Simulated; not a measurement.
# NMR crystallography of Li₂HN: given against relaxed positions

Start: a computed structure from the Materials Project (it need not be an observed phase), taken as it stands.

Space group Pnma (No. 62); a = 7.8392, b = 3.6005, c = 4.9175 Å.

```csv
site,Wyckoff,site symmetry,x,y,z
Li1,4c,.m.,0.6018,0.2500,0.0357
Li5,4c,.m.,0.7023,0.2500,0.5900
H,4c,.m.,0.9215,0.2500,0.1069
N,4c,.m.,0.8525,0.2500,0.2858
```

One atom of each set is listed.

The numbers come from a DFT calculation (PBE, plane waves and PAW, scalar-relativistic, 420 eV cutoff, Γ-centred 4×8×6 k-points, Fermi–Dirac smearing 0.02 eV).

The largest force at the start is 0.22 eV/Å. Relaxing the ions at fixed cell moves them by 0.019 Å at most (atom 13, N) and 0.017 Å rms.

```tsv
site	moved (Å)	first shell before	first shell after	V_zz before (10²¹ V/m²)	η before
Li1	0.015	4 N at 2.14–2.32 Å; also 5 Li at 2.33–2.43 Å	4 N at 2.13–2.32 Å; also 5 Li at 2.33–2.43 Å	-0.099	0.84
Li5	0.018	3 N at 1.90–2.09 Å; also 3 Li at 2.33–2.38 Å	3 N at 1.89–2.09 Å; also 3 Li at 2.33–2.38 Å	0.40	0.13
H	0.015	1 N at 1.03 Å	1 N at 1.04 Å	3.71	0.02
N	0.019	1 H at 1.03 Å, 3 Li at 1.90–2.09 Å; also 4 Li at 2.14–2.32 Å	1 H at 1.04 Å, 3 Li at 1.89–2.09 Å; also 4 Li at 2.13–2.32 Å	6.03	0.17
```

Task: How do the gradients change?

Result: 

```json
{"site": "Li1", "V_zz after": "-0.10", "η after": "0.83", "change of V_zz": "-0.01"}
{"site": "Li5", "V_zz after": "0.40", "η after": "0.14", "change of V_zz": "0.00"}
{"site": "H", "V_zz after": "3.60", "η after": "0.02", "change of V_zz": "-0.11"}
{"site": "N", "V_zz after": "6.13", "η after": "0.16", "change of V_zz": "+0.10"}
```

The largest change of V_zz is on H, from 3.71 to 3.60. In per cent, |V_zz| changes by -3 on H, +2 on N (all sites that start above 0.5).

With these PAW files V_zz is typically within 2 to 3 % of all-electron values, but misses above 10 % occur on Li.

Time and hardware: of two timed runs behind this (inputs of 16 atoms), the shorter needed 26 s of wall time and the longer 53 s, on one thread of Arm Neoverse V2. Launch command: `dft run input.yaml --threads 1 --pin off --max-ram 2560MiB --backend cpu --events-out ev --progress --plain --runs-dir out`. The hosts were shared, and the program was a development build.
